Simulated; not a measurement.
## Kick test of a cell of InP3

It was relaxed at this level from a cell as deposited in COD.

Theory: DFT PBE, scalar-relativistic, plane waves, PAW. Cutoff 420 eV; k points 6×6×6 on the computed 8-atom cell (Γ-centred); Gaussian smearing, width 0.10 eV; no spin polarisation.

The cell below (8 atoms, space group R-3m (No. 166)) is relaxed within its symmetry.

```xyz
8
Lattice="3.7613 2.1716 3.3945 -3.7613 2.1716 3.3945 0.0000 -4.3432 3.3945" Properties=species:S:1:pos:R:3 pbc="T T T"
In    0.0000    0.0000    2.7616
In    0.0000    0.0000    7.4220
P     2.0875   -1.2052    6.2429
P     0.0000    2.4104    6.2429
P    -2.0875   -1.2052    6.2429
P    -2.0875    1.2052    3.9407
P     2.0875    1.2052    3.9407
P     0.0000   -2.4104    3.9407
```

For the test it was strained at random (σ = 1.5 % a component), the atoms were moved at random (σ = 0.05 Å), and all was relaxed again on a coarse 6×6×6 mesh (in the run’s order of axes) with 0.20 eV smearing, with no symmetry imposed.

Problem. What happens?

Solution. It returns, within 1 meV/atom of the unmoved cell on that mesh and with the same symmetry when read at 0.1 Å. So it is stable against the distortions that fit this cell and that this random move excites. Modes that don't fit the cell aren't tested.

Wall-clock times with 8 atoms in the input, where recorded: PBE single point, 10 s; PBE cell relaxation (2 runs), 64 s to 4.3 min each. They ran on one thread of Intel Xeon Platinum 8488C (Sapphire Rapids). This isn't a like-for-like benchmark. The hosts were shared with other jobs. The program was a development build.
